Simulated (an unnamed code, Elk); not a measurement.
## Spin–orbit splittings in Ga

```xyz
4
Lattice="2.2553 -3.8224 0.0000 2.2553 3.8224 0.0000 0.0000 0.0000 4.5167" Properties=species:S:1:pos:R:3 pbc="T T T"
Ga    2.2553    2.6566    0.3546
Ga    2.2553   -1.1658    1.9038
Ga    2.2553   -2.6566    4.1621
Ga    2.2553    1.1658    2.6129
```

Atoms are numbered in the order listed.

The cell is COD entry 9008562, as deposited and not checked against the literature; nothing was relaxed.

All numbers are computed: DFT, PBE, all-electron APW+lo, Dirac cores, scalar-relativistic bands (Elk 11.2.3 with local patches); DFT, PBE, all-electron APW+lo, Dirac cores, scalar-relativistic bands with second-variational spin-orbit coupling (Elk 11.2.3 with local patches).

Numerical set-up: a Γ-centred 9×9×7 k mesh, Fermi–Dirac smearing of 0.0272 eV, R·Kmax = 8 on the mean sphere radius, lmax = 10, no spin polarisation; the unnamed code's LAPW agrees with Elk's plain run of this crystal in finding no gap (where the two part, Elk's levels and gaps are left out).

Levels between -8 and 5 eV, each run counted from its own valence-band top where it has a gap, else its Fermi level. Scalar levels are listed once for both spins; with the coupling every spinor state is counted. Levels near the edges of the range can cross them.

**Question.** At A0 (0.337, 0.337, 0.500) the scalar-relativistic levels are -6.77 (×2), -6.10 (×2), -3.69 (×2), 4.11 (×2). What are they with spin–orbit coupling?

**Answer.** -6.77 (×2), -6.77 (×2), -6.10 (×2), -6.09 (×2), -3.69 (×4), 4.09 (×2), 4.13 (×2).

Wall-clock times with 4 atoms in the input: unnamed code, 3.9 min on one thread of Intel Xeon Platinum 8488C (Sapphire Rapids). The times give a sense of scale. The hosts were shared, so the times are rough. The unnamed code was a development build.
